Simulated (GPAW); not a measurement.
Crystal: Si.

```
CELL_PARAMETERS angstrom
2.62054 0.00000 0.00000
-1.31027 2.26946 0.00000
0.00000 0.00000 2.46635
ATOMIC_POSITIONS crystal
Si 0.00000 0.00000 0.00000
```

This isn't the form of Si at room conditions, which is diamond.

| Quantity | Value |
| --- | --- |
| Program | GPAW 26.7.0 |
| Task | relaxation of cell and atoms |
| Functional | revPBE |
| Dispersion | D3(BJ) |
| Potentials or basis | the program's PAW data sets (release 1.2.1) made for this functional |
| Cutoff | 600 eV |
| Basis | pw |
| k mesh | 12 × 12 × 11 |
| Occupations | fermi-dirac, width 0.05 eV |
| Spin | no spin polarisation |

At the start: pressure -4.3 GPa; volume 14.67 Å³/atom.

Task: How do energy, volume and symmetry change on relaxing?

Result: Over 4 steps the energy falls by 10.2 meV/atom and the volume is 14.12 Å³/atom (-3.7 %); space group P6/mmm (No. 191, to 0.05 Å).

The path:
```tsv
step	energy change (eV)	largest force (eV/Å)	pressure (GPa)	volume (Å³)
1	0.0000	0.0000	-4.33	14.67
2	-0.0070	0.0000	-2.48	14.42
3	-0.0101	0.0000	0.20	14.10
4	-0.0102	0.0000	-0.01	14.12
```

Final structure:
```
CELL_PARAMETERS angstrom
2.57566 0.00000 0.00000
-1.28783 2.23059 0.00000
0.00000 0.00000 2.45850
ATOMIC_POSITIONS crystal
Si 0.00000 0.00000 0.00000
```

Caveat: the real-space grid changes only in steps as the cell moves; pairwise dispersion overbinds metals, which lowers pressure and volume.

Time and hardware: the revPBE+D3(BJ) cell relaxation behind this needed 39 s on one thread of Arm Neoverse N1. The host was shared with other jobs.
